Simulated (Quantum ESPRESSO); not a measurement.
# RbCl (Fm-3m) in Quantum ESPRESSO: reference runs, part 3 of 3

Quantum ESPRESSO 7.5. Earlier steps stand in the parts before.

## Step 6: Single point, PBE, 34.39 Å³/atom

Input file pw.in:

```
&CONTROL
  calculation = 'scf'
  prefix = 'pwscf'
  outdir = './tmp'
  pseudo_dir = './pseudo'
  tprnfor = .true.
  tstress = .true.
  disk_io = 'nowf'
/
&SYSTEM
  ibrav = 0
  nat = 2
  ntyp = 2
  ecutwfc = 60
  ecutrho = 440
  nbnd = 14
  occupations = 'smearing'
  smearing = 'fd'
  degauss = 0.00367493
/
&ELECTRONS
  conv_thr = 4d-10
  electron_maxstep = 120
  mixing_beta = 0.5
/
ATOMIC_SPECIES
Rb    85.4678 Rb_ONCV_PBE-1.0.oncvpsp.upf
Cl    35.4500 cl_pbe_v1.4.uspp.F.UPF
CELL_PARAMETERS angstrom
   0.0000000000    3.2520261836    3.2520261836
   3.2520261836    0.0000000000    3.2520261836
   3.2520261836    3.2520261836    0.0000000000
ATOMIC_POSITIONS crystal
Rb     0.0000000000    0.0000000000    0.0000000000
Cl     0.5000000000    0.5000000000    0.5000000000
K_POINTS automatic
7 7 7 0 0 0
```

Potentials or basis: SSSP 1.3 efficiency PBE.

Launch:

```bash
$ OMP_NUM_THREADS=1 pw.x -in pw.in > pw.out
```

pw.out:

```text
This program is part of the open-source Quantum ESPRESSO suite
     for quantum simulation of materials; please cite
[... 6 lines left out ...]
     using ibrav=0 with symmetry is DISCOURAGED, use correct ibrav instead

     Subspace diagonalization in iterative solution of the eigenvalue problem:
     a serial algorithm will be used

     G-vector sticks info
     --------------------
     sticks:   dense  smooth     PW     G-vecs:    dense   smooth      PW
     Sum        2287    1261    367                72257    29123    4645

     Using Slab Decomposition

     bravais-lattice index     =            0
     lattice parameter (alat)  =       8.6910  a.u.
     unit-cell volume          =     464.1824 (a.u.)^3
     number of atoms/cell      =            2
     number of atomic types    =            2
     number of electrons       =        16.00
     number of Kohn-Sham states=           14
     kinetic-energy cutoff     =      60.0000  Ry
     charge density cutoff     =     440.0000  Ry
     scf convergence threshold =      4.0E-10
     mixing beta               =       0.5000
     number of iterations used =            8  plain     mixing
     Exchange-correlation=  SLA  PW   PBX  PBC
                           (   1   4   3   4   0   0   0)

     celldm(1)=   8.690963  celldm(2)=   0.000000  celldm(3)=   0.000000
     celldm(4)=   0.000000  celldm(5)=   0.000000  celldm(6)=   0.000000

     crystal axes: (cart. coord. in units of alat)
               a(1) = (   0.000000   0.707107   0.707107 )
               a(2) = (   0.707107   0.000000   0.707107 )
               a(3) = (   0.707107   0.707107   0.000000 )

     reciprocal axes: (cart. coord. in units 2 pi/alat)
               b(1) = ( -0.707107  0.707107  0.707107 )
               b(2) = (  0.707107 -0.707107  0.707107 )
               b(3) = (  0.707107  0.707107 -0.707107 )

     PseudoPot. # 1 for Rb read from file:
     Rb_ONCV_PBE-1.0.oncvpsp.upf
     Pseudo is Norm-conserving, Zval =  9.0
     Generated using ONCVPSP code by D. R. Hamann
     Using radial grid of 2308 points,  6 beta functions with:
                l(1) =   0
                l(2) =   0
                l(3) =   1
                l(4) =   1
                l(5) =   2
                l(6) =   2

     PseudoPot. # 2 for Cl read from file:
     cl_pbe_v1.4.uspp.F.UPF
     Pseudo is Ultrasoft + core correction, Zval =  7.0
     Generated by new atomic code, or converted to UPF format
     Using radial grid of  909 points,  6 beta functions with:
                l(1) =   0
                l(2) =   0
                l(3) =   1
                l(4) =   1
                l(5) =   2
                l(6) =   2
     Q(r) pseudized with  8 coefficients,  rinner =    1.300   1.300   1.300
                                                       1.300   1.300

     atomic species   valence    mass     pseudopotential
     Rb                9.00    85.46780     Rb( 1.00)
     Cl                7.00    35.45000     Cl( 1.00)

     48 Sym. Ops., with inversion, found

   Cartesian axes

     site n.     atom                  positions (alat units)
         1        Rb     tau(   1) = (   0.0000000   0.0000000   0.0000000  )
         2        Cl     tau(   2) = (   0.7071068   0.7071068   0.7071068  )

     number of k points=    20  Fermi-Dirac smearing, width (Ry)=  0.0037
                       cart. coord. in units 2pi/alat
        k(    1) = (   0.0000000   0.0000000   0.0000000), wk =   0.0058309
        k(    2) = (   0.1010153   0.1010153  -0.1010153), wk =   0.0466472
        k(    3) = (   0.2020305   0.2020305  -0.2020305), wk =   0.0466472
        k(    4) = (   0.3030458   0.3030458  -0.3030458), wk =   0.0466472
        k(    5) = (   0.2020305   0.0000000   0.0000000), wk =   0.0349854
        k(    6) = (   0.3030458   0.1010153  -0.1010153), wk =   0.1399417
[... 12 lines left out ...]
        k(   19) = (  -0.1010153  -0.5050763   0.7071068), wk =   0.1399417
        k(   20) = (   0.0000000  -0.4040610   0.6060915), wk =   0.1399417

     Dense  grid:    72257 G-vectors     FFT dimensions: (  60,  60,  60)

     Smooth grid:    29123 G-vectors     FFT dimensions: (  45,  45,  45)

     Initial potential from superposition of free atoms

     starting charge      15.9752, renormalised to      16.0000

     negative rho (up, down):  1.465E-02 0.000E+00
     Starting wfcs are    9 randomized atomic wfcs +    5 random wfcs

     Self-consistent Calculation

     iteration #  1     ecut=    60.00 Ry     beta= 0.50
     Davidson diagonalization with overlap
     ethr =  1.00E-02,  avg # of iterations =  6.6

     Threshold (ethr) on eigenvalues was too large:
     Diagonalizing with lowered threshold

     Davidson diagonalization with overlap
     ethr =  5.19E-04,  avg # of iterations =  2.1

     negative rho (up, down):  1.496E-02 0.000E+00
[... 67 lines left out ...]
     iteration #  9     ecut=    60.00 Ry     beta= 0.50
     Davidson diagonalization with overlap
     ethr =  3.90E-12,  avg # of iterations =  2.0

     negative rho (up, down):  1.417E-02 0.000E+00

     End of self-consistent calculation

          k = 0.0000 0.0000 0.0000 (  3695 PWs)   bands (ev):

   -22.6231 -10.8063  -6.6679  -6.6679  -6.6679   1.2251   1.2251   1.2251
     6.3392   9.2320   9.2320   9.2320  10.2257  10.2257
[... 93 lines left out ...]
   -22.5988 -10.8000  -6.8847  -6.8226  -6.6608   0.7315   0.9712   0.9772
     8.6452   9.3551  10.7353  10.8740  12.6275  12.7598

     the Fermi energy is     4.4390 ev

!    total energy              =     -82.50166042 Ry
     estimated scf accuracy    <          1.3E-12 Ry
     smearing contrib. (-TS)   =       0.00000000 Ry
     internal energy E=F+TS    =     -82.50166042 Ry

     The total energy is F=E-TS. E is the sum of the following terms:
     one-electron contribution =     -21.80440915 Ry
     hartree contribution      =      16.00090447 Ry
     xc contribution           =     -17.03289566 Ry
     ewald contribution        =     -59.66526009 Ry

     convergence has been achieved in   9 iterations

     negative rho (up, down):  1.417E-02 0.000E+00

     Forces acting on atoms (cartesian axes, Ry/au):

     atom    1 type  1   force =     0.00000000    0.00000000    0.00000000
     atom    2 type  2   force =     0.00000000    0.00000000   -0.00000000

     Total force =     0.000000     Total SCF correction =     0.000000

     Computing stress (Cartesian axis) and pressure

     negative rho (up, down):  1.417E-02 0.000E+00
          total   stress  (Ry/bohr**3)                   (kbar)     P=       15.72
   0.00010687   0.00000000   0.00000000           15.72        0.00        0.00
   0.00000000   0.00010687   0.00000000            0.00       15.72        0.00
   0.00000000   0.00000000   0.00010687            0.00        0.00       15.72

=------------------------------------------------------------------------------=
   JOB DONE.
=------------------------------------------------------------------------------=
```

Run time: 21 s. Hardware: 1 thread of Intel Xeon 6975P-C (Granite Rapids), shared host; peak memory 0.32 GiB.

Results:

* Free energy: -1122.4923 eV
* Pressure: 1.6 GPa
* Band gap on the k mesh: 5.11 eV, direct

Caveat: an odd mesh through Γ misses points on the zone boundary, where band edges often lie.

## Step 7: Single point, PBE, 35.09 Å³/atom

pw.in: that of step 6 with these lines changed.

```diff
@@ -29,5 +29,5 @@
 CELL_PARAMETERS angstrom
-   0.0000000000    3.2520261836    3.2520261836
-   3.2520261836    0.0000000000    3.2520261836
-   3.2520261836    3.2520261836    0.0000000000
+   0.0000000000    3.2740000000    3.2740000000
+   3.2740000000    0.0000000000    3.2740000000
+   3.2740000000    3.2740000000    0.0000000000
 ATOMIC_POSITIONS crystal
```

Launch:

```bash
$ OMP_NUM_THREADS=1 pw.x -in pw.in > pw.out
```

It took 21 s on 1 thread of Intel Xeon 6975P-C (Granite Rapids), shared host; peak memory 0.33 GiB.

Results (log left out):

* Free energy: -1122.5042 eV
* Pressure: 1.2 GPa
* Band gap on the k mesh: 5.05 eV, direct

Caveat: an odd mesh through Γ misses points on the zone boundary, where band edges often lie.

## Step 8: Single point, PBE, 35.80 Å³/atom

pw.in: that of step 7 with these lines changed.

```diff
@@ -29,5 +29,5 @@
 CELL_PARAMETERS angstrom
-   0.0000000000    3.2740000000    3.2740000000
-   3.2740000000    0.0000000000    3.2740000000
-   3.2740000000    3.2740000000    0.0000000000
+   0.0000000000    3.2956827511    3.2956827511
+   3.2956827511    0.0000000000    3.2956827511
+   3.2956827511    3.2956827511    0.0000000000
 ATOMIC_POSITIONS crystal
```

Launch:

```bash
$ OMP_NUM_THREADS=1 pw.x -in pw.in > pw.out
```

It took 21 s on 1 thread of Intel Xeon 6975P-C (Granite Rapids), shared host; peak memory 0.33 GiB.

It converged, with:

```
Free energy            : -1122.5127 eV
Pressure               : 0.8 GPa
Band gap on the k mesh : 4.98 eV, direct
```

Caveat: an odd mesh through Γ misses points on the zone boundary, where band edges often lie.

## Step 9: Single point, PBE, 36.50 Å³/atom

pw.in: that of step 8 with these lines changed.

```diff
@@ -29,5 +29,5 @@
 CELL_PARAMETERS angstrom
-   0.0000000000    3.2956827511    3.2956827511
-   3.2956827511    0.0000000000    3.2956827511
-   3.2956827511    3.2956827511    0.0000000000
+   0.0000000000    3.3170838881    3.3170838881
+   3.3170838881    0.0000000000    3.3170838881
+   3.3170838881    3.3170838881    0.0000000000
 ATOMIC_POSITIONS crystal
```

Potentials or basis: SSSP 1.3 efficiency PBE.

Launch:

```bash
$ OMP_NUM_THREADS=1 pw.x -in pw.in > pw.out
```

It took 21 s on 1 thread of Intel Xeon 6975P-C (Granite Rapids), shared host; peak memory 0.34 GiB.

It converged, with:

```
Free energy            : -1122.5181 eV
Pressure               : 0.4 GPa
Band gap on the k mesh : 4.92 eV, direct
```

Caveat: an odd mesh through Γ misses points on the zone boundary, where band edges often lie.

## Step 10: Single point, PBE, 37.20 Å³/atom

pw.in: that of step 9 with these lines changed.

```diff
@@ -29,5 +29,5 @@
 CELL_PARAMETERS angstrom
-   0.0000000000    3.3170838881    3.3170838881
-   3.3170838881    0.0000000000    3.3170838881
-   3.3170838881    3.3170838881    0.0000000000
+   0.0000000000    3.3382123806    3.3382123806
+   3.3382123806    0.0000000000    3.3382123806
+   3.3382123806    3.3382123806    0.0000000000
 ATOMIC_POSITIONS crystal
```

Launch:

```bash
$ OMP_NUM_THREADS=1 pw.x -in pw.in > pw.out
```

Run time: 21 s. Hardware: 1 thread of Intel Xeon 6975P-C (Granite Rapids), shared host; peak memory 0.34 GiB.

Results (log left out):

* Free energy: -1122.5207 eV
* Pressure: 0.1 GPa
* Band gap on the k mesh: 4.86 eV, direct

Caveat: an odd mesh through Γ misses points on the zone boundary, where band edges often lie.

## Step 11: Equation of state, PBE

Potentials or basis: SSSP 1.3 efficiency PBE.

This step only gathers the single runs of the series.

Results:

```yaml
Equilibrium_volume: "37.59 Å³/atom (rough: see the caveat)"
Bulk_modulus: 14.2 GPa (rough)
```

Energy against volume, from the lowest point:
```tsv
volume (Å³/atom)	energy (meV/atom)
32.989	32.18
33.690	22.10
34.392	14.20
35.094	8.23
35.796	4.00
36.498	1.31
37.200	0.00
```

Caveat: the minimum lies near or beyond the end of the volumes run.

## Step 12: Summary

```csv
task,cell,gap on the mesh (eV),pressure (GPa)
single point,as given,5.05,1.2
single point,"atoms moved at random, drawn with an rms of 0.05 Å",5.05,1.2
equation of state,as given,-,-
```

Alike in all rows: level PBE; potentials or basis SSSP 1.3 efficiency PBE; no spin polarisation; k mesh 7 × 7 × 7; cutoff (eV) 816; smearing fermi-dirac 0.05 eV.

Caveats: an odd mesh through Γ misses points on the zone boundary, where band edges often lie (some runs); the minimum lies near or beyond the end of the volumes run (some runs).

Total energies depend on the potentials used, so only differences within one code and one set of settings carry meaning.
